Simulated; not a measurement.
## GaSb: single point with PBE

Crystal: GaSb.

```xyz
2
Lattice="-2.7534 2.7534 1.5748 2.7534 -2.7534 1.5748 2.7534 2.7534 -1.5748" Properties=species:S:1:pos:R:3 pbc="T T T"
Ga    2.7492    0.0232    0.8259
Sb    2.7577    2.7302    1.5363
```

The cell comes from a database or a generator and needn't be the stable form of this composition.

The cell isn't the ideal one: strained by -1 %; all atoms moved at random, sigma 0.02 Å a component.

```
Program             : unnamed code
Task                : single point
Functional          : PBE
Potentials or basis : built-in PAW
Cutoff              : 420 eV (not typed: the program's choice for these potentials)
k mesh              : 10 × 10 × 7
Occupations         : fermi-dirac, width 0.05 eV
Spin                : no spin polarisation
```

| Item | Value |
| --- | --- |
| Pressure | 0.7 GPa |
| Largest force | 0.187 eV/Å |
| Band gap on the k mesh | none (metal or under the smearing width) |

Forces on the atoms (eV/Å):
```
Ga   0.026 -0.180 -0.042
Sb  -0.026  0.180  0.042
```

Stress tensor (GPa, compression positive):
```
-0.21  0.00 -0.01
 0.00  1.52  0.21
-0.01  0.21  0.68
```

Levels at points of the mesh, in eV from the Fermi level:
```csv
k point,band 12,band 13,band 14,band 15,band 16,band 17
"(0.00, 0.00, 0.00)",-3.02,-1.99,-1.90,3.36,5.15,7.00
"(0.00, -0.50, 0.00)",-5.59,-2.50,-1.62,-1.24,2.54,3.25
"(-0.50, 0.00, 0.00)",-5.79,-2.44,-1.40,-1.11,2.28,3.21
"(-0.50, -0.50, 0.00)",-8.10,-0.08,1.75,2.07,2.30,4.67
```

Run time: 19 s on 2 threads of Intel(R) Xeon(R) Processor @ 2.70GHz, with other jobs on the host, peak memory 0.61 GiB.

Spin-orbit coupling is left out, which matters for the levels of Sb.
